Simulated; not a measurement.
## MnPt3: the effect of functional

Crystal: MnPt3.

```
CELL_PARAMETERS angstrom
3.82039 0.00000 0.00000
0.00000 3.82039 0.00000
0.00000 0.00000 3.82039
ATOMIC_POSITIONS crystal
Pt 0.50000 0.50000 0.00000
Pt 0.50000 0.00000 0.50000
Pt 0.00000 0.50000 0.50000
Mn 0.00000 0.00000 0.00000
```

The cell isn't the ideal one: volume scaled by 0.94.

Alike in all runs:

```yaml
Program: an electronic-structure code
Task: single point
Potentials_or_basis: built-in PAW
k_mesh: 7 × 7 × 7
Occupations: fermi-dirac, width 0.05 eV
Spin: collinear spin, ferromagnetic start
Starting_moments: "[0.0, 0.0, 0.0, 4.0] μB"
```

```tsv
functional	cutoff	pressure (GPa)	moment (μB)
LDA	420 eV (not typed: the program's choice for these potentials)	?	?
PBEsol	420 eV (not typed: the program's choice for these potentials)	11.7	4.17
r2SCAN	500 eV (not typed: the program's choice for these potentials)	18.7	4.38
```

**Question.** What does the run with functional LDA give?

**Answer.** Pressure 5.0 GPa; moment 4.10 μB.

Caveats: the PAW data sets come from PBE, with cores solved anew for the run's functional, which leaves a small shift of forces and pressure; the magnetic or orbital state may not be the lowest (some runs).

Runs at the PBE level aren't shown here.

Wall time of the runs with 4 atoms in the input: LDA single point, 6.7 s; PBEsol single point, 7.5 s; r2SCAN single point, 19 s. They ran on one thread of Intel Xeon at 2.3 GHz. This isn't a like-for-like benchmark. The hosts were shared, and the program was a development build.
